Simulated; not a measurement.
CsI: energy along a strain

CsI, Pm-3m, a = 4.567 Å (as given, not relaxed at this level: 0.8 GPa). The program: PBE, PAW, 420 eV, Γ-centred 6×6×6 mesh on 2 atoms, Gaussian smearing 0.05 eV; no spin polarisation. Cell vectors (Å): 4.567 0.000 0.000; 0.000 4.567 0.000; 0.000 0.000 4.567. The cell is strained by x per cent times the pattern (0 0 0 0 0 1) in the order xx yy zz yz xz xy (engineering shears), with fractional coordinates held. y is the free energy over the start, V0 = 47.619 Å³/atom. Symmetry makes y even in x. Points with a strain past 8.5 % were computed too (2) and aren't used here.

| x (%) | y (meV/atom) |
| --- | --- |
| -5.00 | 2.58 |
| 0.00 | 0.00 |
| 2.50 | 0.64 |
| 3.75 | 1.45 |
| 6.25 | 4.05 |
| 7.50 | ? |

Task: Fit y = c2 x² + c4 x⁴ to the other rows, get the stiffness along the pattern, and predict the missing energy.

Result: Least squares on the rows shown. y = 0.1025 x² + 2.958×10⁻⁵ x⁴. The clamped-ion stiffness p·C·p = 2 × 1.025 eV × 160.2 / 47.619 Å³ = 6.9 GPa, which is C66 in these axes (C44 of the cubic crystal) (second derivative at the start, which stands under stress). At x = 7.50 the fit asked for gives 5.86 meV/atom. The run gave 5.85 meV/atom, so the fit is 0.01 meV/atom too high, a small miss on the scale of the series.

Run times: 8 of the runs behind this (PBE single point; inputs of 2 atoms) took 2.5 to 5.7 s of wall time each (median 5.7 s), on one thread of Arm Neoverse V2 (where recorded). Launch command of the longest: `dft run input.yaml --threads 1 --pin off --max-ram 1228MiB --backend cpu --events-out ev --progress --plain --runs-dir out`. Some hosts were shared, so the times are rough. The program was a development build.
